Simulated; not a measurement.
Crystal: EuZn2Sb2.

```
Eu Sb Zn
1.0
     4.51087    0.00000    0.00000
    -2.25543    3.90652    0.00000
     0.00000    0.00000    7.52255
Eu Sb Zn
1 2 2
Direct
  0.00000 0.00000 0.00000
  0.33333 0.66667 0.26743
  0.66667 0.33333 0.73257
  0.33333 0.66667 0.63850
  0.66667 0.33333 0.36150
```

The cell is a database's computed one.

```yaml
Program: an electronic-structure code
Task: single point
Functional: PBEsol
Potentials_or_basis: built-in PAW
Cutoff: "420 eV (not typed: the program's choice for these potentials)"
k_mesh: 7 × 7 × 4
Occupations: fermi-dirac, width 0.05 eV
Spin: collinear spin, ferromagnetic start
Starting_moments: "[7.0, 0.0, 0.0, 0.0, 0.0] μB"
```

On this cell: pressure -2.1 GPa; largest force 0.087 eV/Å; net moment 6.95 μB per cell; site moments Eu +6.82; Sb -0.02; Zn -0.00 μB; band gap on the k mesh none (metal or under the smearing width).

The same run follows on a disturbed copy (atoms moved at random, drawn with an rms of 0.05 Å):

```
Eu Sb Zn
1.0
     4.51087    0.00000    0.00000
    -2.25543    3.90652    0.00000
     0.00000    0.00000    7.52255
Eu Sb Zn
1 2 2
Direct
  0.00486 0.99873 0.99844
  0.33208 0.66877 0.26615
  0.66693 0.32455 0.73429
  0.33113 0.66624 0.64081
  0.65698 0.30534 0.36036
```

Question: What does the disturbed cell give?

Answer: The energy (extrapolated to zero smearing) moves by +7.4 meV/atom; pressure -2.0 GPa; largest force 0.582 eV/Å; net moment 6.94 μB per cell; site moments Eu +6.81; Sb -0.02; Zn -0.00 μB; band gap on the k mesh none (metal or under the smearing width).

Forces in eV/Å, atoms in the order of the input:
```
Eu  -0.048 -0.019  0.057
Sb   0.130 -0.565 -0.047
Sb  -0.109  0.189 -0.011
Zn   0.111 -0.145 -0.058
Zn  -0.083  0.540  0.059
```

Stress tensor (GPa, compression positive):
```
-2.24  0.18 -0.04
 0.18 -0.93  0.36
-0.04  0.36 -2.89
```

Caveats: spin-orbit coupling is left out, which moves the levels of the heavy elements; a cell with one magnetic atom can't hold antiferromagnetic order, which such compounds often take; without U or exact exchange the f levels are misplaced, which can close gaps and shift moments and volumes; the PAW data sets come from PBE, with cores solved anew for the run's functional, which leaves a small shift of forces and pressure.

Cost: of two timed runs behind this (PBEsol single point; inputs of 5 atoms), the shorter needed 26 s of wall time and the longer 2.2 min, on 2 threads of Arm Neoverse V2. Launch command: `dft run input.yaml --threads 2 --pin off --max-ram 5632MiB --backend cpu --events-out ev --progress --plain --runs-dir out`. The hosts were shared with other jobs. The program was a development build.
